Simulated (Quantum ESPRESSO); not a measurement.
# V in Quantum ESPRESSO: the effect of Hubbard term

The system is V.

```xyz
1
Lattice="-1.5144 1.5144 1.5144 1.5144 -1.5144 1.5144 1.5144 1.5144 -1.5144" Properties=species:S:1:pos:R:3 pbc="T T T"
V     0.0000    0.0000    0.0000
```

Alike in all runs:

```yaml
Program: Quantum ESPRESSO 7.5
Task: Hubbard U by linear response
Functional: PBEsol
Potentials_or_basis: GBRV 1.5 PBEsol
Cutoff: 612 eV
Density_cutoff: 4898 eV
k_mesh: 8 × 8 × 8
Occupations: fermi-dirac, width 0.05 eV
Spin: collinear spin, ferromagnetic start
Starting_moments: "[2.0] μB"
Start_of_the_occupations: default
Hubbard_projectors: atomic
Mixing_beta: 0.3
Most_SCF_iterations: 120
SCF_threshold: 2e-10 Ry
q_mesh: 2 × 2 × 2
```

```csv
Hubbard term,pressure (GPa),moment (μB)
V d U = 0.0001 eV,?,?
V d U = 6.0 eV,69.9,4.21
V d U = 8.0 eV,71.5,4.43
```

Question: What does the run with Hubbard term V d U = 0.0001 eV give?

Answer: Pressure -13.3 GPa; moment 0.00 μB.

Caveats: all runs use coarse meshes; the computed U isn't converged in cell size; the U is typed as a test and isn't derived for this compound; the pressure on the cell as given is tens of GPa (some runs).

Runs at the PBE level aren't shown here.

Timing: 3 timed runs behind this took 92 s to 1.8 min of wall time each, on one thread of Arm Neoverse V2. The hosts were shared, so the times are rough.
